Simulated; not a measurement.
Runs of the program on BP. It takes space group P6_3mc (No. 186, hexagonal). Conventional cell: a = 3.188 Å, b = 3.188 Å, c = 5.290 Å, α = 90.00°, β = 90.00°, γ = 120.00°. Around P (site symmetry 3m) lie 4 B at 1.96 to 1.98 Å. B (site symmetry 3m) is surrounded by 4 P at 1.96 to 1.98 Å. Measurements of this composition are mostly on another form, of space group No. 216.

```tsv
level	cutoff (eV)	gap on the mesh (eV)	pressure (GPa)
PBEsol	256	(c)	-1.5
r2SCAN	256	1.33	0.4
PBE	256	(b)	(a)
LDA	258	1.06	-4.7
```

Alike in all rows: task band structure; potentials or basis all-electron LAPW, scalar-relativistic; no spin polarisation; cell as given; k mesh 10 × 10 × 5; smearing fermi-dirac 0.05 eV; basis error allowed 0.002 eV/atom.

Task: Estimate the missing entries.

Result: (a) 1.6; (b) 1.17; (c) 1.02.

Caveats: the mesh misses the band edges, which the band path finds closer together.

Timing: 4 timed runs behind this (inputs of 4 atoms) took 11 to 12 s of wall time each, on 2 threads of Arm Neoverse V1. The hosts were shared with other jobs. The program was a development build.
